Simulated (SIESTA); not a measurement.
## ThTe: relaxation of cell and atoms with PBE

Crystal: ThTe.

```
Th Te
1.0
     3.83800    0.00000    0.00000
     0.00000    3.83800    0.00000
     0.00000    0.00000    3.83800
Th Te
1 1
Direct
  0.50000 0.50000 0.50000
  0.00000 0.00000 0.00000
```

```yaml
Program: SIESTA 5.4.2
Task: relaxation of cell and atoms
Functional: PBE
Potentials_or_basis: SPMS 1.0 with unnamed-code NC actinides (PBE files) or PseudoDojo by element
Basis: DZP (energy shift 0.003 Ry; two zetas on semicore shells)
Grid_cutoff: 800 Ry
Energy_shift: 0.003 Ry
k_mesh: 7 × 7 × 7
Occupations: fermi-dirac, width 0.05 eV
Spin: no spin polarisation
optimiser: Broyden
force_tolerance: 0.02 eV/Å
```

```json
{"Relaxed volume": "30.02 Å³/atom", "Relaxed cell": "a = 3.916 Å, b = 3.916 Å, c = 3.916 Å, α = 90.00°, β = 90.00°, γ = 90.00°", "Space group after relaxing (to 0.05 Å)": "Pm-3m (No. 221)", "Energy gained by relaxing": "36.8 meV/atom", "Ionic steps": "8", "Pressure after relaxing": "0.0 GPa", "Band gap on the k mesh": "none (metal or under the smearing width)", "Hirshfeld charges": "Th -0.23; Te +0.23 e", "Voronoi charges": "Th -0.24; Te +0.24 e"}
```

The path:
| step | energy change (eV) | largest force (eV/Å) | pressure (GPa) | volume (Å³) |
| --- | --- | --- | --- | --- |
| 1 | 0.0000 | 0.0000 | 7.24 | 56.53 |
| 2 | -0.0148 | 0.0000 | 6.10 | 56.89 |
| 3 | -0.0656 | 0.0000 | 1.80 | 58.91 |
| 4 | -0.0732 | 0.0000 | 0.66 | 59.82 |
| 5 | -0.0734 | 0.0000 | -0.44 | 60.26 |
| 6 | -0.0736 | 0.0000 | 0.25 | 59.97 |
| 7 | -0.0736 | 0.0000 | -0.13 | 60.12 |
| 8 | -0.0737 | 0.0000 | 0.05 | 60.04 |

Final structure:
```
CELL_PARAMETERS angstrom
3.91579 0.00000 0.00000
0.00000 3.91579 0.00000
0.00000 0.00000 3.91579
ATOMIC_POSITIONS crystal
Th 0.50000 0.50000 0.50000
Te 0.00000 0.00000 0.00000
```

Run time: 11 min on 1 thread of Arm Neoverse V1, on a shared host, peak memory 0.6 GiB.

Caveat: Mulliken charges of long-ranged orbitals can have an unphysical sign; short orbitals over semicore shells can move pressures by several GPa; the valence orbitals were made in a potential fitted to the semicore shell under them, which widens gaps by tenths of an eV or more; spin-orbit coupling is left out, which moves the levels of the heavy elements; the basis of atomic orbitals isn't converged, which shifts pressures, moduli and gaps. PBE usually gives volumes a little too large and moduli too small.
